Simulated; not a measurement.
## ZnH6Se2O8, one structure, two calculations

Cell: an entry of the Crystallography Open Database (COD), its atoms then relaxed with PBE in this cell.

```cif
data_ZnH6Se2O8
_symmetry_space_group_name_H-M 'P2_1/c'
_symmetry_Int_Tables_number 14
_cell_length_a 7.1550
_cell_length_b 6.8880
_cell_length_c 8.4340
_cell_angle_alpha 90.000
_cell_angle_beta 118.650
_cell_angle_gamma 90.000
loop_
_atom_site_label
_atom_site_type_symbol
_atom_site_symmetry_multiplicity
_atom_site_Wyckoff_symbol
_atom_site_fract_x
_atom_site_fract_y
_atom_site_fract_z
Zn Zn 2 a 0.0000 0.0000 0.0000
H3 H 4 e 0.2081 0.8375 0.5802
H7 H 4 e 0.5050 0.5132 0.7464
H11 H 4 e 0.1086 0.7158 0.8719
Se Se 4 e 0.3263 0.2233 0.8743
O19 O 4 e 0.0766 0.3313 0.3336
O23 O 4 e 0.8067 0.2698 0.5027
O27 O 4 e 0.2870 0.0772 0.2436
O31 O 4 e 0.3436 0.0366 0.7281
```

One atom of each set is listed.

First run. Computed with an electronic-structure code: DFT, PBE, plane waves and PAW, scalar-relativistic, 420 eV cutoff, Γ-centred 4×4×4 k-points, Fermi–Dirac smearing 0.02 eV.

| site | V_zz (10²¹ V/m²) | η |
| --- | --- | --- |
| Zn | 2.76 | 0.21 |
| H3 | 3.38 | 0.09 |
| H7 | 2.65 | 0.14 |
| H11 | 2.73 | 0.11 |
| Se | -33.9 | 0.31 |
| O19 | 14.13 | 0.24 |
| O23 | -10.89 | 0.87 |
| O27 | 13.55 | 0.20 |
| O31 | -12.84 | 0.85 |

Second run. The same atoms and settings, except that the functional is r2SCAN and the cutoff is 500 eV.

Q: What does the second run give?

A: 

| site | V_zz | η | change of V_zz |
| --- | --- | --- | --- |
| Zn | 2.76 | 0.19 | 0.00 |
| H3 | 3.29 | 0.09 | -0.09 |
| H7 | 2.56 | 0.15 | -0.09 |
| H11 | 2.64 | 0.12 | -0.09 |
| Se | -36.0 | 0.33 | -2.12 |
| O19 | 14.80 | 0.21 | +0.67 |
| O23 | -11.31 | 0.86 | -0.42 |
| O27 | 14.29 | 0.17 | +0.74 |
| O31 | -13.42 | 0.86 | -0.58 |

The largest change of V_zz is on Se, from -33.9 to -36.0. In per cent, |V_zz| changes by 0 on Zn, -4 to -3 on H, +6 on Se, +4 to +6 on O (all sites that start above 0.5).

The lattice is static: at room temperature water may turn and average the couplings of its hydrogen.
For the second run: The largest force is 0.8 eV/Å, so the atoms aren't at the calculated equilibrium and relaxing them would move these values. With these PAW files V_zz is typically within 2 to 3 % of all-electron values, but misses above 10 % occur on Zn.

Time and hardware: of two timed runs behind this (inputs of 34 atoms), the shorter took 86 s of wall time and the longer 2.5 min, on 4 threads of Arm Neoverse V1. Launch command: `dft run input.yaml --threads 4 --pin off --max-ram 8192MiB --backend cpu --events-out ev --progress --plain --runs-dir out`. The hosts were shared with other jobs. The program was a development build.
